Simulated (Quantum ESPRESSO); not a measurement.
## MgTe: single point with PBE0

The system is MgTe.

```
CELL_PARAMETERS angstrom
0.00000 2.97240 2.97240
2.97240 0.00000 2.97240
2.97240 2.97240 0.00000
ATOMIC_POSITIONS crystal
Te 0.50000 0.50000 0.50000
Mg 0.00000 0.00000 0.00000
```

The cell comes from a database or a generator and needn't be the stable form of this composition.

| Quantity | Value |
| --- | --- |
| Program | Quantum ESPRESSO 7.5 |
| Task | single point |
| Functional | PBE0 |
| Potentials or basis | SG15 PBE 1.2 |
| Cutoff | 952 eV |
| Density cutoff | 3810 eV |
| k mesh | 6 × 6 × 6 |
| Occupations | fixed |
| Spin | no spin polarisation |

| Property | Result |
| --- | --- |
| Band gap on the k mesh | 1.95 eV, indirect (least direct gap 3.78 eV) |

Levels at points of the mesh, in eV from the valence-band top:
| k point | band 9 | band 10 | band 11 | band 12 | band 13 | band 14 | band 15 | band 16 | band 17 |
| --- | --- | --- | --- | --- | --- | --- | --- | --- | --- |
| (0.00, 0.00, 0.00) | -35.86 | -12.51 | 0.00 | 0.00 | 0.00 | 3.78 | 7.88 | 7.88 | 7.88 |
| (0.00, 0.00, -0.50) | -35.86 | -11.24 | -5.26 | -0.55 | -0.55 | 4.83 | 6.28 | 6.28 | 8.05 |
| (0.00, -0.50, -0.50) | -35.86 | -10.86 | -4.44 | -1.94 | -1.94 | 1.95 | 4.73 | 12.16 | 12.16 |

It took 16 min on 4 MPI ranks on Arm Neoverse V2, with other jobs on the host, peak memory 6.5 GiB a rank.

Caveat: spin-orbit coupling is left out, which moves the levels of the heavy elements. A k mesh can miss the band edges.
